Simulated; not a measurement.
Runs of the program on Nb2AlC. The structure is hexagonal, space group P6_3/mmc (No. 194). The conventional cell has a = 3.123 Å, b = 3.123 Å, c = 13.938 Å, α = 90.00°, β = 90.00°, γ = 120.00°. Nb (site symmetry 3m) is surrounded by 3 C at 2.19 Å. Around Al (site symmetry -6m2) lie 6 Nb at 2.87 Å and 6 Al at 3.12 Å. Around C (site symmetry -3m) lie 6 Nb at 2.19 Å. The cell is a database's computed one.

```tsv
task	level	cell	cutoff (eV)	points for each segment of the path	gap on the mesh (eV)	pressure (GPa)	relaxed volume (Å³/atom)	largest force (eV/Å)
single point	PBEsol	as given	420	-	none	-6.1	-	0.73
band structure	LDA	as given	420	10	none	(b)	-	(a)
band structure	r2SCAN	as given	500	10	none	-2.4	-	0.42
relaxation of cell and atoms	LDA	relaxed	420	-	none	0.0	14.10	-
single point	PBEsol	atoms moved at random, drawn with an rms of 0.05 Å	420	-	none	-4.9	-	1.10
relaxation of cell and atoms	PBEsol	relaxed	420	-	none	0.0	14.36	-
band structure	PBEsol	as given	420	10	none	-6.1	-	0.73
relaxation of cell and atoms	r2SCAN	relaxed	500	-	none	0.0	14.59	-
```

Alike in all rows: potentials or basis built-in PAW; no spin polarisation; k mesh 10 × 10 × 2; smearing fermi-dirac 0.05 eV.

**Question.** Estimate the missing entries.

**Answer.** (a) 0.85; (b) -9.6.

Caveats: the PAW data sets come from PBE, with cores solved anew for the run's functional, which leaves a small shift of forces and pressure; the plane-wave basis is chosen anew once the cell has moved, so the energies of steps on either side of that aren't comparable (some runs).

A k mesh can miss the band edges, and the runs leave out spin-orbit coupling on Nb.

A gap of «none» marks a metal or a gap under the smearing width.

Wall time of the runs with 8 atoms in the input: PBEsol single point (2 runs), 5.4 to 18 s each; PBEsol band structure, 16 s; LDA band structure, 23 s; PBEsol cell relaxation, 30 s; r2SCAN band structure, 32 s; LDA cell relaxation, 46 s; r2SCAN cell relaxation, 87 s. They ran on 4 threads of AMD EPYC (Zen 3) or Intel Xeon at 2.5 GHz (Skylake/Cascade Lake). Each time covers all that its run computed. The hosts were shared with other jobs. The program was a development build.
